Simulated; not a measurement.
# SiO₂ under strains and displacements

Level of theory: DFT PBE, scalar-relativistic, plane waves, PAW.

Cutoff 420 eV; k points 6×6×6 on the computed 6-atom cell (Γ-centred); Gaussian smearing, width 0.02 eV; no spin polarisation.

Reference cell:

```yaml
crystal:
  lattice:
    - [0.00000, 3.56000, 3.56000]
    - [3.56000, 0.00000, 3.56000]
    - [3.56000, 3.56000, 0.00000]
  atoms:
    - { symbol: Si, position: [0.50000, 0.50000, 0.50000] }
    - { symbol: Si, position: [0.75000, 0.75000, 0.75000] }
    - { symbol: O, position: [0.62500, 0.62500, 0.62500] }
    - { symbol: O, position: [0.12500, 0.62500, 0.62500] }
    - { symbol: O, position: [0.62500, 0.62500, 0.12500] }
    - { symbol: O, position: [0.62500, 0.12500, 0.62500] }
```

Each variant moves atoms of this cell by the vectors given, if any (Å), and then applies a symmetric strain (tensor components, Cartesian axes). The reference cell isn't relaxed at this level. Energies are per atom at zero smearing, counted from the lowest variant. Pressure is positive in compression.

1. strain (xx yy zz yz xz xy, %) -1.09 -5.69 1.72 -2.55 0.00 0.00; moves: Si1 (-0.097, -0.054, 0.040); Si2 (0.097, -0.054, 0.040); O3 (0.018, -0.016, -0.038); O4 (-0.018, -0.016, -0.038); O5 (-0.094, 0.070, -0.002); O6 (0.094, 0.070, -0.002)
2. strain (xx yy zz yz xz xy, %) 3.68 3.68 3.68 0.00 0.00 0.00
3. strain (xx yy zz yz xz xy, %) -6.88 2.11 2.11 -2.65 -1.69 1.69; moves: Si1 (-0.046, -0.056, -0.014); Si2 (0.046, -0.014, -0.056); O3 (0.123, -0.036, -0.018); O4 (-0.123, -0.018, -0.036); O5 (0.000, 0.065, 0.065); O6 (0.000, 0.059, 0.059)
4. strain (xx yy zz yz xz xy, %) 1.71 1.71 1.71 0.00 0.00 0.00
5. strain (xx yy zz yz xz xy, %) 2.54 2.54 4.04 -0.60 -0.60 0.70; moves: Si1 (-0.103, 0.035, 0.022); Si2 (-0.035, 0.103, -0.022); O3 (0.177, -0.177, 0.000); O4 (0.074, 0.074, 0.107); O5 (-0.039, 0.039, 0.000); O6 (-0.074, -0.074, -0.107)
6. strain (xx yy zz yz xz xy, %) 4.40 4.40 4.40 0.00 0.00 0.00
7. strain (xx yy zz yz xz xy, %) -1.50 -1.50 -1.50 0.00 0.00 0.00
8. strain (xx yy zz yz xz xy, %) -4.50 -1.68 1.41 -0.97 0.04 -1.34; moves: Si1 (0.100, -0.077, 0.004); Si2 (-0.051, 0.096, -0.020); O3 (-0.160, 0.025, 0.067); O4 (0.083, -0.117, -0.163); O5 (-0.037, 0.050, -0.028); O6 (0.065, 0.024, 0.140)
9. strain (xx yy zz yz xz xy, %) 4.30 4.30 -1.70 0.00 0.00 0.00; moves: O3 (-0.087, 0.087, 0.000); O4 (-0.087, -0.087, 0.000); O5 (0.087, -0.087, 0.000); O6 (0.087, 0.087, 0.000)
10. strain (xx yy zz yz xz xy, %) -1.49 0.08 0.08 -2.00 -1.01 -1.01; moves: Si1 (-0.009, -0.014, -0.014); Si2 (0.014, -0.019, -0.019); O3 (-0.017, 0.012, 0.012); O4 (-0.038, 0.017, 0.017); O5 (0.026, 0.001, 0.003); O6 (0.026, 0.003, 0.001)
11. strain (xx yy zz yz xz xy, %) 0.28 0.28 0.28 2.00 -2.00 -2.00; moves: Si1 (0.145, -0.145, -0.145); Si2 (-0.145, 0.145, 0.145); O3 (0.000, 0.037, -0.037); O5 (0.037, 0.000, 0.037); O6 (-0.037, -0.037, 0.000)
12. strain (xx yy zz yz xz xy, %) -1.21 -1.21 -1.21 0.00 0.00 0.00

| result | ΔE (meV/atom) | P (GPa) | largest force (eV/Å) | gap on mesh (eV) |
| --- | --- | --- | --- | --- |
| A | 416.4 | 39.54 | 6.62 | 4.82 |
| B | 65.2 | 15.45 | 0.00 | 5.62 |
| C | 328.5 | 33.67 | 6.61 | 5.30 |
| D | 274.2 | 36.35 | 0.00 | 5.70 |
| E | 149.7 | 6.94 | 3.48 | 4.85 |
| F | 303.9 | 38.80 | 0.00 | 5.71 |
| G | 7.1 | 4.90 | 0.00 | 5.49 |
| H | 1226.0 | 56.98 | 39.27 | 4.71 |
| I | 0.0 | 1.64 | 0.00 | 5.42 |
| J | 89.5 | 11.48 | 0.99 | 5.41 |
| K | 957.1 | 34.06 | 25.83 | 3.56 |
| L | 260.7 | 31.42 | 5.76 | 5.64 |

Which variant gave which result?

A is 1, B is 4, C is 3, D is 12, E is 5, F is 7, G is 2, H is 8, I is 6, J is 9, K is 11, L is 10.

Some atoms are far too close here, so the PAW spheres overlap strongly and the numbers are rough.

This form isn't the usual stable structure of the compound.

Cost: 12 timed runs behind this (PBE single point; inputs of 6 atoms) took 1 to 13 s of wall time each (median 3.6 s), on one thread (processor not recorded). Launch command: `dft run input.yaml --threads 1 --pin off --max-ram 1331MiB --backend cpu --events-out ev --progress --plain --runs-dir out`. The program was a development build.
